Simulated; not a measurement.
Density of states of HfGeS (P4/nmm, a = 3.585 Å, b = 3.585 Å, c = 7.899 Å, α = 90.00°, β = 90.00°, γ = 90.00°), in states per eV and primitive cell, averaged over bins of 0.3 eV. Level of theory: DFT PBEsol, scalar-relativistic, plane waves, PAW.

Settings: cutoff 420 eV, Γ-centred mesh 10×10×6 on the computed 6-atom cell, Gaussian smearing of 0.10 eV; no spin polarisation.

The cell is relaxed at this level. The states (both spins) are summed by tetrahedra on a 15×15×9 mesh at the self-consistent density. Energies are bin centres; the table starts no lower than −8 eV and ends at 6 eV, or lower where the solved bands end.

It is a metal at this level.

```
E − E_F (eV) total Hf 5d S 3p Ge 4p Ge 4s
       -7.90   0.47   0.07  0.02   0.13   0.23
       -7.60   0.68   0.11  0.18   0.15   0.18
       -7.30   1.59   0.26  0.72   0.24   0.18
       -7.00   4.83   0.86  2.95   0.37   0.19
       -6.70   3.62   0.62  2.02   0.43   0.18
       -6.40   1.68   0.28  0.81   0.29   0.14
       -6.10   2.08   0.36  1.05   0.38   0.11
       -5.80   2.30   0.40  1.15   0.43   0.16
       -5.50   2.66   0.44  1.30   0.55   0.16
       -5.20   3.13   0.63  1.70   0.45   0.12
       -4.90   4.10   0.99  2.44   0.36   0.09
       -4.60   4.29   0.89  2.57   0.51   0.12
       -4.30   5.95   1.13  3.69   0.81   0.10
       -4.00   4.50   1.03  2.46   0.80   0.07
       -3.70   2.95   0.71  1.38   0.69   0.06
       -3.40   2.21   0.52  0.86   0.68   0.07
       -3.10   1.98   0.50  0.56   0.77   0.07
       -2.80   3.12   1.02  0.60   1.30   0.08
       -2.50   4.20   1.49  0.78   1.72   0.06
       -2.20   3.86   1.39  0.76   1.50   0.07
       -1.90   2.98   1.19  0.59   1.03   0.05
       -1.60   2.27   0.92  0.47   0.75   0.05
       -1.30   0.81   0.31  0.11   0.31   0.04
       -1.00   0.75   0.33  0.08   0.26   0.04
       -0.70   0.78   0.39  0.08   0.24   0.04
       -0.40   1.09   0.60  0.10   0.28   0.05
       -0.10   0.63   0.36  0.06   0.12   0.05
        0.20   1.28   0.86  0.09   0.14   0.07
        0.50   1.86   1.26  0.13   0.19   0.10
        0.80   2.65   1.92  0.21   0.18   0.08
        1.10   3.81   2.59  0.30   0.28   0.13
        1.40   5.04   3.20  0.28   0.40   0.30
        1.70   5.20   3.18  0.27   0.51   0.41
        2.00   5.20   3.28  0.32   0.53   0.33
        2.30   6.47   4.02  0.40   0.62   0.39
        2.60   5.80   3.51  0.46   0.54   0.33
        2.90   3.87   2.42  0.33   0.33   0.16
        3.20   4.23   2.49  0.55   0.34   0.17
        3.50   4.94   2.76  0.73   0.45   0.17
        3.80   4.69   2.19  0.68   0.61   0.14
        4.10   4.43   1.88  0.69   0.67   0.14
        4.40   4.97   1.78  0.72   0.78   0.14
        4.70   3.85   1.33  0.55   0.63   0.12
        5.00   2.44   0.61  0.22   0.67   0.09
        5.30   2.69   0.70  0.27   0.69   0.08
        5.60   2.93   0.72  0.28   0.81   0.12
```

The columns after the total are the main Löwdin projections on the occupied valence shells of the potentials; 4 others are left out. The rest of the total lies in those, in shells that are empty in the free atom, which aren't projected, and between the atoms.

Spin-orbit coupling is left out, which matters for the bands of heavy elements.

Cost: 4 timed runs behind this (inputs of 2 to 32 atoms) took 0.92 s to 1.9 min of wall time each, on 1 to 8 threads of Arm Neoverse V2 (where recorded). For example: PBEsol single point, 1.9 min on one thread. Launch command of the longest: `dft run input.yaml --threads 1 --pin off --max-ram 2560MiB --backend cpu --events-out ev --progress --plain --runs-dir out`. Some hosts were shared, so the times are rough. The program was a development build.
